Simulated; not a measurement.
## Field gradients at the nuclei in BeH₂O₂

The cell is a COD entry, its atoms then relaxed with PBE in this cell.

```
CELL_PARAMETERS angstrom
4.53560 0.00000 0.00000
0.00000 4.63170 0.00000
0.00000 0.00000 7.03790
ATOMIC_POSITIONS crystal
Be 0.04269 0.69228 0.62604
Be 0.45731 0.30772 0.12604
Be 0.54269 0.80772 0.37396
Be 0.95731 0.19228 0.87396
H 0.27625 0.08944 0.57873
H 0.22375 0.91056 0.07873
H 0.77625 0.41056 0.42127
H 0.72375 0.58944 0.92127
H 0.35264 0.41076 0.78477
H 0.14736 0.58924 0.28477
H 0.85264 0.08924 0.21523
H 0.64736 0.91076 0.71523
O 0.17132 0.11458 0.05660
O 0.32868 0.88542 0.55660
O 0.67132 0.38542 0.94340
O 0.82868 0.61458 0.44340
O 0.15570 0.39383 0.72573
O 0.34430 0.60617 0.22573
O 0.65570 0.10617 0.27427
O 0.84430 0.89383 0.77427
```

Atom numbers follow the list; atoms alike are taken as one site, whose name carries the number of the first.

Method: Kohn–Sham DFT, r2SCAN, plane waves and PAW, scalar-relativistic, 500 eV cutoff, Γ-centred 5×5×3 k-points, Fermi–Dirac smearing 0.02 eV.

Conventions: |V_zz| ≥ |V_yy| ≥ |V_xx|, η = (V_xx − V_yy)/V_zz, C_Q = eQV_zz/h. ν_Q = 3|C_Q|/[2I(2I − 1)].

⁹Be: I = 3/2, Q = 52.88 mb; 2H: I = 1, Q = 2.858 mb; 17O: I = 5/2, Q = -25.58 mb. Q values from Pyykkö, Mol. Phys. 116, 1328 (2018).

```json
{"site": "Be", "atoms (order as listed)": "1, 2, 3, 4", "first shell": "4 O at 1.63–1.66 Å", "C_Q (MHz)": "0.077", "η": "0.80", "ν_Q (MHz)": "0.038"}
{"site": "H5", "atoms (order as listed)": "5, 6, 7, 8", "first shell": "1 O at 0.99 Å; also 1 O at 1.83 Å", "C_Q (MHz)": "0.228", "η": "0.06", "ν_Q (MHz)": "0.343"}
{"site": "H9", "atoms (order as listed)": "9, 10, 11, 12", "first shell": "1 O at 0.99 Å; also 1 O at 1.83 Å", "C_Q (MHz)": "0.224", "η": "0.05", "ν_Q (MHz)": "0.336"}
{"site": "O13", "atoms (order as listed)": "13, 14, 15, 16", "first shell": "1 H at 0.99 Å, 2 Be at 1.65 Å; also 1 H at 1.83 Å", "C_Q (MHz)": "-6.44", "η": "0.49", "ν_Q (MHz)": "0.967"}
{"site": "O17", "atoms (order as listed)": "17, 18, 19, 20", "first shell": "1 H at 0.99 Å, 2 Be at 1.63–1.66 Å; also 1 H at 1.83 Å", "C_Q (MHz)": "-6.39", "η": "0.46", "ν_Q (MHz)": "0.958"}
```

At H5 and H9 V_zz points along its bond to O (within 2°) in each case. At O13 and O17 V_zz points along its shortest bond, to H (within 4°) in each case.

The largest force is 0.4 eV/Å, so the atoms aren't at the calculated equilibrium and relaxing them would move these values.

Cost: the run behind this (20 atoms in its input) needed 16 s of wall time on one thread of Intel Xeon 6975P-C (Granite Rapids). Command: `dft run input.yaml --threads 1 --pin off --max-ram 2560MiB --backend cpu --events-out ev --progress --plain --runs-dir out`. The host was shared, and the program was a development build.
